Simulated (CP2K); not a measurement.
TlCl under changes of volume

One of the cells (28.179 Å³/atom); the others are scaled copies at fixed shape and fractional positions:

```xyz
2
Lattice="3.8340 0.0000 0.0000 0.0000 3.8340 0.0000 0.0000 0.0000 3.8340" Properties=species:S:1:pos:R:3 pbc="T T T"
Tl    0.0000    0.0000    0.0000
Cl    1.9170    1.9170    1.9170
```

| Item | Value |
| --- | --- |
| Program | CP2K 2026.2 |
| Functional | LDA |
| Potentials or basis | GTH_POTENTIALS Tl GTH-PADE-q13, Cl GTH-PADE-q7; TZVP-MOLOPT-PBE-GTH basis |
| Density cutoff | 6123 eV |
| k mesh | 7 × 7 × 7 |
| Occupations | fermi-dirac, width 0.1 eV |
| Spin | no spin polarisation |

| volume (Å³/atom) | energy over the lowest point (meV/atom) | pressure (GPa) | gap on the mesh (eV) |
| --- | --- | --- | --- |
| 26.488 | 0.00 | -1.5 | 2.25 |
| 27.052 | ? | ? | ? |
| 27.615 | 14.43 | -2.6 | 2.29 |
| 28.179 | 24.27 | -3.0 | 2.32 |
| 28.743 | 35.57 | -3.4 | 2.34 |
| 29.306 | 48.14 | -3.7 | 2.36 |
| 29.870 | 61.79 | -4.0 | 2.38 |

**Question.** What does the run at 27.052 Å³/atom give?

**Answer.** Energy over the lowest point 6.25 meV/atom; pressure -2.1 GPa; gap on the mesh 2.27 eV.

Worked out: A Birch-Murnaghan fit of order 3 (a polynomial in V^(-2/3)) to the other rows has no minimum within the range. It gives 6.26 meV/atom at 27.052 Å³/atom, against the run's 6.25, and -dE/dV = -2.1 GPa, against -2.1. A straight line through the other rows of the gap, of slope 1.1 eV per unit of ln V (its deformation potential), gives 2.27 eV, against the run's 2.27.

Energies are extrapolated to zero smearing.

Caveats: spin-orbit coupling is left out, which as a rule narrows the gap of such compounds by several tenths of an eV; an odd mesh through Γ misses points on the zone boundary, where band edges often lie; the basis of atomic orbitals isn't converged, which shifts pressures, moduli and gaps.

Time and hardware: 7 timed runs behind this (LDA single point; inputs of 2 atoms) needed 18 to 30 s of wall time each (median 20 s), on one thread of Arm Neoverse V1. Launch command: `OMP_NUM_THREADS=1 cp2k.psmp -i tlcl_eos.inp -o tlcl_eos.out`. The hosts were shared with other jobs.
